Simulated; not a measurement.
Equation of state of BaLiF3 under PBEsol

```xyz
5
Lattice="3.9886 0.0000 0.0000 0.0000 3.9886 0.0000 0.0000 0.0000 3.9886" Properties=species:S:1:pos:R:3 pbc="T T T"
Ba    0.0000    0.0000    0.0000
F     1.9943    0.0000    1.9943
F     1.9943    1.9943    0.0000
F     0.0000    1.9943    1.9943
Li    1.9943    1.9943    1.9943
```

The cell comes from a database or a generator and needn't be the stable form of this composition.

The cell was scaled at fixed shape and fractions and run with an electronic-structure code, all-electron LAPW, scalar-relativistic; PBEsol, k mesh 7 × 7 × 7 on the cell of 5 atoms, fermi-dirac occupations of 0.05 eV, no spin polarisation, no spin-orbit coupling. Energies are those that the program minimises, any entropy of the smearing included.

```tsv
V (Å³/atom)	energy over the lowest row (meV/atom)
11.9293	4.695
12.1831	0.938
12.4369	0.000
12.6907	1.544
12.9445	?
13.1983	11.094
13.4521	18.613
```

Problem. Fit the third-order Birch-Murnaghan form, give V0, B0 and B′, and predict the energy left open.

Solution. With y = (V0/V)^(2/3), E = E0 + (9 V0 B0/16) [(y - 1)³ B′ + (y - 1)² (6 - 4y)]. Least squares through the rows shown give V0 = 12.4013 Å³/atom, E0 = -0.030 meV, B0 = 78.31 GPa (1 eV/Å³ = 160.218 GPa) and B′ = 4.70, with a largest miss of 0.006 meV. At V = 12.9445 the form with these constants gives 5.330 meV; the run gave 5.327 meV an atom.

The PBEsol equation of state behind this (5 atoms in its input) took 20 s on 4 threads of Intel Xeon Platinum 8488C (Sapphire Rapids). The host was shared, so the time is rough. The program was a development build.
